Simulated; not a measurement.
Input and command of a calculation (plane waves; scalar-relativistic PAW potentials unless the input names others):

```yaml
crystal:
  lattice:
    - [4.049022649, 0.0, 0.0]
    - [0.0, 4.049022649, 0.0]
    - [0.0, 0.0, 4.049022649]
  atoms:
    - { symbol: In, position: [0.0, 0.0, 0.0] }
    - { symbol: Pt, position: [0.5, 0.5, 0.0] }
    - { symbol: Pt, position: [0.0, 0.5, 0.5] }
    - { symbol: Pt, position: [0.5, 0.0, 0.5] }
basis:
  ecutwfc: 500
kpoints:
  mp_grid: { grid: [12, 12, 12] }
hamiltonian:
  xc: r2scan
scf:
  occupations: { method: gaussian, width: 0.1 }
output:
  forces: true
  eigenvalues: true
  stress: true
```

```bash
dft run input.yaml --threads 1 --pin off --max-ram 2560MiB --backend cpu --events-out ev --progress --plain --runs-dir out
```

Abridged log:
```
Basis set: ecut = 500 eV, 1743 PW (Γ), exchange–correlation on 120×120×120 points (64 copies of the dense FFT grid, shifted against one another)
Bands: 41, of which v1, the nominal top of the filled ones, is band 34 counted from 1 (33 counted from 0)
Symmetry: 48 space group operations
k-points: 84 of 1728
SCF iter   1: F=—  HF=-43223.880841 eV  |F-HF|=—  |Δ(HF+E_count)|=         —  Δρ=1.28e-2  dr2=1.05e-1  dr2_τ=4.00e-2  ethr=1.77e-3  ⟨swp⟩=6.2  Hψ=12941  notcnv=0  defer=11
SCF iter   2: F=—  HF=-43223.893104 eV  |F-HF|=—  |Δ(HF+E_count)|=   1.23e-2  Δρ=5.49e-3  dr2=1.43e-2  dr2_τ=2.64e-3  ethr=1.57e-4  ⟨swp⟩=2.2  Hψ=5473  notcnv=0  defer=141
SCF iter   3: F=—  HF=-43223.894064 eV  |F-HF|=—  |Δ(HF+E_count)|=   9.61e-4  Δρ=1.84e-3  dr2=1.78e-3  dr2_τ=5.85e-5  ethr=2.13e-5  ⟨swp⟩=2.0  Hψ=4824  notcnv=0  defer=141
SCF iter   4: F=—  HF=-43223.894408 eV  |F-HF|=—  |Δ(HF+E_count)|=   3.44e-4  Δρ=4.75e-4  dr2=1.46e-4  dr2_τ=1.13e-5  ethr=2.66e-6  ⟨swp⟩=2.1  Hψ=4546  notcnv=0  defer=141
SCF iter   5: F=—  HF=-43223.894439 eV  |F-HF|=—  |Δ(HF+E_count)|=   3.09e-5  Δρ=1.50e-4  dr2=2.52e-5  dr2_τ=9.17e-7  ethr=2.17e-7  ⟨swp⟩=2.4  Hψ=5508  notcnv=0  defer=141
SCF iter   6: F=—  HF=-43223.894437 eV  |F-HF|=—  |Δ(HF+E_count)|=   1.67e-6  Δρ=3.77e-5  dr2=4.79e-7  dr2_τ=9.65e-8  ethr=3.76e-8  ⟨swp⟩=2.0  Hψ=5016  notcnv=0  defer=141
SCF iter   7: F=—  HF=-43223.894438 eV  |F-HF|=—  |Δ(HF+E_count)|=   3.46e-7  Δρ=1.18e-5  dr2=1.09e-7  dr2_τ=7.22e-9  ethr=1.49e-10  ⟨swp⟩=9.4  Hψ=15291  notcnv=0
SCF iter   8: F=-43223.894438 eV  HF=-43223.894438 eV  |F-HF|=3.43e-9  |Δ(HF+E_count)|=   2.59e-8  Δρ=3.45e-6  dr2=8.99e-9  dr2_τ=3.56e-10  ethr=1.49e-10  ⟨swp⟩=4.0  Hψ=10727  notcnv=0
SCF 1 converged in 8 iterations: F = -43223.894438 eV  dr2 = 8.99e-9
SCF converged after 8 iterations
Free energy (F): -43223.894438 eV
Harris-Foulkes:  -43223.894438 eV  (|F-HF|=3.43e-9)
Internal energy: -43223.876870 eV  (E = F + TS)
E sigma→0 (E₀):  -43223.885654 eV
Entropy (-TS):   -0.017568 eV (-4.392 meV/atom)
Fermi energy:    19.540417 eV
--- Forces (eV/Å), atoms counted from 1 ---
  atom   1  In     0.00000000     0.00000000     0.00000000
  atom   2  Pt     0.00000000     0.00000000     0.00000000
  atom   3  Pt     0.00000000     0.00000000     0.00000000
  atom   4  Pt     0.00000000     0.00000000     0.00000000
--- Stress (GPa, compression-positive) ---
       -5.258499       0.000000       0.000000
        0.000000      -5.258499       0.000000
        0.000000       0.000000      -5.258499
  P = ⅓ Tr σ = -5.2585 GPa (-52.585 kbar)
```

Apart from outputs and empty bands, the input differs from a reference run on usual settings in kpoints.mp_grid.grid: [10, 10, 10] → [12, 12, 12]. The reference, at the same geometry (not necessarily relaxed), gave pressure -5.27 GPa, largest force 0.000 eV/Å, no gap on the mesh. This run converged in 8 SCF iterations (reference: 8) with an energy at zero smearing 1.18 meV/atom above the reference's, pressure -5.26 GPa, largest force 0.000 eV/Å, no gap on the mesh.

Time: 13 s on 1 thread of Intel(R) Xeon(R) 6975P-C (Granite Rapids), on a shared host, peak memory 0.65 GiB.